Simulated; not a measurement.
SiRu under changes of volume

One of the cells (12.399 Å³/atom); the others are scaled copies at fixed shape and fractional positions:

```
Ru Si
1.0
     2.91612    0.00000    0.00000
     0.00000    2.91612    0.00000
     0.00000    0.00000    2.91612
Ru Si
1 1
Direct
  0.00000 0.00000 0.00000
  0.50000 0.50000 0.50000
```

The cell comes from a database or a generator and needn't be the stable form of this composition.

```yaml
Program: an electronic-structure code
Functional: LDA
Potentials_or_basis: all-electron LAPW, scalar-relativistic
Cutoff: 250 eV (chosen from the basis error)
Basis_error_allowed: 0.001 eV/atom
k_mesh: 9 × 9 × 9
Occupations: fermi-dirac, width 0.05 eV
Spin: no spin polarisation
```

| volume (Å³/atom) | energy over the lowest point (meV/atom) | pressure (GPa) |
| --- | --- | --- |
| 11.655 | 17.97 | 12.6 |
| 11.903 | 3.89 | 5.7 |
| 12.151 | 0.00 | -0.6 |
| 12.399 | 5.27 | -6.1 |
| 12.647 | ? | ? |
| 12.895 | 39.45 | -15.5 |
| 13.143 | 66.68 | -19.5 |

**Question.** What does the run at 12.647 Å³/atom give?

**Answer.** Energy over the lowest point 18.72 meV/atom; pressure -11.1 GPa.

Worked out: A Birch-Murnaghan fit of order 3 (a polynomial in V^(-2/3)) to the other rows has its minimum at 12.13 Å³/atom with B0 = V·E''(V) = 291 GPa and B' = 4.5. It gives 18.71 meV/atom at 12.647 Å³/atom, against the run's 18.72, and -dE/dV = -11.1 GPa, against -11.1.

Energies are extrapolated to zero smearing.

Run times: 7 timed runs behind this (LDA single point; inputs of 2 atoms) needed 9.9 to 10 s of wall time each (median 10 s), on one thread of Arm Neoverse N1. Launch command: `dft run input.yaml --threads 1 --pin off --max-ram 3072MiB --backend cpu --events-out ev --progress --plain --runs-dir out`. The hosts were shared, so the times are rough. The program was a development build.
